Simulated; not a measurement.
An 8-atom cell of InO₂H started from a crystallographic database with hydrogen sites as listed at its r2SCAN geometry, run in a plane-wave code at 2 levels of theory. Calculated for a static, non-magnetic cell.

The PBE+SOC input:
```yaml
crystal:
  lattice:
    - [3.2937447376, 0.0, 0.0]
    - [0.0, 4.6039392639, 0.0]
    - [0.0, 0.0, 5.2942663938]
  atoms:
    - { symbol: In, position: [0.0, 0.7261221952, 0.0009220221] }
    - { symbol: In, position: [0.5, 0.2738778048, 0.5009220221] }
    - { symbol: H, position: [0.0, 0.8064952221, 0.4782688851] }
    - { symbol: H, position: [0.5, 0.1935047779, 0.9782688851] }
    - { symbol: O, position: [0.0, 0.9841174413, 0.3632346042] }
    - { symbol: O, position: [0.5, 0.0158825587, 0.8632346042] }
    - { symbol: O, position: [0.0, 0.5216673409, 0.6395744886] }
    - { symbol: O, position: [0.5, 0.4783326591, 0.1395744886] }
kpoints:
  mp_grid: { grid: [8, 6, 6] }
  band_path:
    path:
      - [0.0, 0.0, 0.0]
      - [0.5, 0.0, 0.0]
      - [0.5, 0.5, 0.0]
      - [0.0, 0.5, 0.0]
      - [0.0, 0.0, 0.5]
      - [0.5, 0.0, 0.5]
      - [0.5, 0.5, 0.5]
      - [0.0, 0.5, 0.5]
    npoints: 1
hamiltonian:
  xc: pbe
scf:
  occupations: { method: fixed }
  n_extra_bands: 12
magnetization:
  noncollinear: true
  spin_orbit: true
output:
  forces: true
  stress: true
  eigenvalues: true
```

Main results, then, where recorded, the levels near the gap in eV from the Fermi energy (columns number the bands from 0), one row a point of the path (Γ, X, S, Y, Z, U, R, T):
```
Crystal: 8 atoms, lattice volume = 80.283 Å³
Symmetry: 4 space group operations + 4 with time reversal
Magnetic group: BNS 31.124 (UNI 222)
```
```
Basis set: ecut = 420 eV, 1565 PW (Γ)
Bands: 64, of which v1, the nominal top of the filled ones, is band 52 counted from 1 (51 counted from 0)
k-points: 80 of 288 (time reversal used)
Free energy (F): -13502.037640 eV
Fermi energy:    7.333637 eV
--- Forces (eV/Å), atoms counted from 1 ---
  atom   1  In      0.00000      0.03820      0.01557
  atom   2  In      0.00000    -0.03820      0.01557
  atom   3  H       0.00000    -0.26706      0.20629
  atom   4  H       0.00000      0.26706      0.20629
  atom   5  O       0.00000      0.17778    -0.16064
  atom   6  O       0.00000    -0.17778    -0.16064
  atom   7  O       0.00000      0.12634    -0.06121
  atom   8  O       0.00000    -0.12634    -0.06121
--- Stress (GPa, compression-positive) ---
        6.079913       0.000000       0.000000
        0.000000       5.901726       0.000000
        0.000000       0.000000       6.316367
  P = ⅓ Tr σ = 6.0993 GPa (60.993 kbar)
```
```tsv
band_42	band_43	band_44	band_45	band_46	band_47	band_48	band_49	band_50	band_51	band_52	band_53	band_54	band_55	band_56	band_57
-0.741	-0.741	-0.396	-0.396	-0.143	-0.143	-0.098	-0.098	0.000	0.000	1.992	1.992	6.853	6.853	7.116	7.116
-2.019	-2.019	-1.596	-1.596	-1.556	-1.556	-0.444	-0.444	-0.441	-0.441	6.487	6.487	6.488	6.488	9.181	9.181
-2.818	-2.818	-0.585	-0.585	-0.569	-0.569	-0.293	-0.293	-0.280	-0.280	6.675	6.675	6.686	6.686	8.826	8.826
-0.895	-0.895	-0.666	-0.666	-0.506	-0.506	-0.204	-0.204	-0.185	-0.185	4.559	4.559	4.839	4.839	6.984	6.984
-1.841	-1.841	-0.670	-0.670	-0.670	-0.670	-0.130	-0.130	-0.130	-0.130	4.810	4.810	4.810	4.810	9.087	9.087
-2.286	-2.286	-0.539	-0.539	-0.532	-0.532	-0.146	-0.146	-0.142	-0.142	6.722	6.722	6.723	6.723	7.464	7.464
-1.458	-1.458	-1.122	-1.122	-1.100	-1.100	-0.428	-0.428	-0.428	-0.428	5.924	5.924	5.963	5.963	8.594	8.594
-1.548	-1.548	-0.468	-0.468	-0.468	-0.468	-0.421	-0.421	-0.421	-0.421	5.686	5.686	5.686	5.686	6.787	6.787
```

With PBE+SOC the gap is 1.99 eV and direct, at Γ.

HSE06. Against the first input these blocks differ (the band path and keys that only write files left aside):
```yaml
kpoints:
  mp_grid: { grid: [4, 4, 4] }
hamiltonian:
  xc: hse06
scf:
  occupations: { method: fixed }
  n_extra_bands: 6
```
(magnetization left out)

```
Basis set: ecut = 420 eV, 1565 PW (Γ)
Bands: 32, of which v1, the nominal top of the filled ones, is band 26 counted from 1 (25 counted from 0)
k-points: 27 of 64 (time reversal used)
Exchange kernel: α = 0.2500, screened, ω = 0.2079 Å⁻¹, Wigner–Seitz truncation, v(0) = 1030.9405 eV·Å³, q-mesh 4×4×4
hybrid outer 1: dexx = +2.725e-2 eV, tail = 4.82e-5 eV
hybrid outer 2: dexx = +7.150e-7 eV, tail = 1.23e-8 eV, Δε = 2.94e-3 eV, ΔF = 6.86e-3 eV/Å
Free energy (F): -13505.387253 eV
Fermi energy:    6.199535 eV
--- Forces (eV/Å), atoms counted from 1 ---
  atom   1  In      0.00000    -0.09013    -0.01413
  atom   2  In      0.00000      0.09013    -0.01413
  atom   3  H       0.00000      0.14547    -0.11437
  atom   4  H       0.00000    -0.14547    -0.11437
  atom   5  O       0.00000    -0.14626      0.14752
  atom   6  O       0.00000      0.14626      0.14752
  atom   7  O       0.00000    -0.04616    -0.01905
  atom   8  O       0.00000      0.04616    -0.01905
--- Stress (GPa, compression-positive) ---
       -0.561595       0.000000       0.000000
        0.000000      -1.033570       0.000000
        0.000000       0.000000      -0.731558
  P = ⅓ Tr σ = -0.7756 GPa (-7.756 kbar)
```
```tsv
band_21	band_22	band_23	band_24	band_25	band_26	band_27	band_28
-0.830	-0.440	-0.170	-0.101	0.000	3.528	8.690	8.783
-2.164	-1.661	-1.661	-0.530	-0.530	8.367	8.367	11.050
-3.011	-0.676	-0.676	-0.307	-0.307	8.576	8.576	10.727
-0.992	-0.754	-0.525	-0.222	-0.186	6.245	6.508	8.642
-1.967	-0.736	-0.736	-0.144	-0.144	6.468	6.468	10.879
-2.480	-0.592	-0.592	-0.182	-0.182	8.634	8.634	9.267
-1.596	-1.145	-1.145	-0.503	-0.503	7.741	7.741	10.321
-1.711	-0.509	-0.509	-0.501	-0.501	7.484	7.484	8.448
```

HSE06 gives a direct gap of 3.53 eV at Γ. With the atoms held, the mean pressure is -0.8 GPa (compression positive). (The program warns that its thresholds are loose for a hybrid's stress.)

The hybrids run on coarser meshes, which limits their stresses and small splittings of levels.

Totals of different functionals, or with and without spin-orbit coupling, can't be compared.

Only the levels marked +SOC include spin-orbit coupling.

The meshes of the hybrids are coarse, so their gaps aren't converged to the digits shown.

Run times: 5 timed runs behind this (inputs of 8 atoms) needed 12 s to 3 min of wall time each (median 72 s), on 2 threads of AMD EPYC 7R13 (Zen 3), plus one NVIDIA H100 GPU for 2 of the runs. Among them: PBE band structure, 12 s on 2 threads; PBE relaxation, 65 s on 2 threads; r2SCAN relaxation, 72 s on 2 threads; HSE06 single point, 3 min on one NVIDIA H100 GPU, with 2 threads. This isn't a like-for-like benchmark. The hosts were shared, and the program was a development build.
